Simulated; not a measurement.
The system is BW2.

```xyz
6
Lattice="-2.7840 2.7840 2.3720 2.7840 -2.7840 2.3720 2.7840 2.7840 -2.3720" Properties=species:S:1:pos:R:3 pbc="T T T"
W     0.9421    1.8419    2.3720
W     1.8419   -0.9421    2.3720
W     1.8419    0.9421    0.0000
W     0.9421    3.7261    0.0000
B     0.0000    0.0000    3.5580
B     0.0000    0.0000    1.1860
```

```yaml
Program: an electronic-structure code
Task: relaxation of cell and atoms
Functional: LDA
Potentials_or_basis: built-in PAW
Cutoff: "420 eV (not typed: the program's choice for these potentials)"
k_mesh: 7 × 7 × 7
Occupations: fermi-dirac, width 0.05 eV
Spin: no spin polarisation
```

At the start: volume 12.26 Å³/atom.

Q: How do energy, volume and symmetry change on relaxing?

A: It ends after 4 steps and the volume is 11.93 Å³/atom (-2.7 %); space group I4/mcm (No. 140, to 0.05 Å).

Step by step:
```
step  energy change (eV)  largest force (eV/Å)  volume (Å³)
   1              0.0000                0.1445        73.54
   2             -0.0629                0.0037        71.70
   3             -0.0633                0.0031        71.57
   4             -0.0621                0.0031        71.57
```

Final structure:
```
W B
1.0
    -2.75205    2.75205    2.36244
     2.75205   -2.75205    2.36244
     2.75205    2.75205   -2.36244
W B
4 2
Cartesian
  0.9347 1.8174 2.3624
  1.8174 -0.9347 2.3624
  1.8174 0.9347 0.0000
  0.9347 3.6867 0.0000
  0.0000 0.0000 3.5437
  0.0000 0.0000 1.1812
```

Caveat: the plane-wave basis is chosen anew once the cell has moved, so the energies of steps on either side of that aren't comparable; the PAW data sets come from PBE, with cores solved anew for the run's functional, which leaves a small shift of forces and pressure.

Run time: the LDA cell relaxation behind this (6 atoms in its input) took 14 s of wall time on 2 threads of AMD EPYC 7R43 (Zen 3), with a peak memory of 0.45 GiB. Command: `dft run input.yaml --threads 2 --pin off --max-ram 5632MiB --backend cpu --events-out ev --progress --plain --runs-dir out`. The host was shared, and the program was a development build.
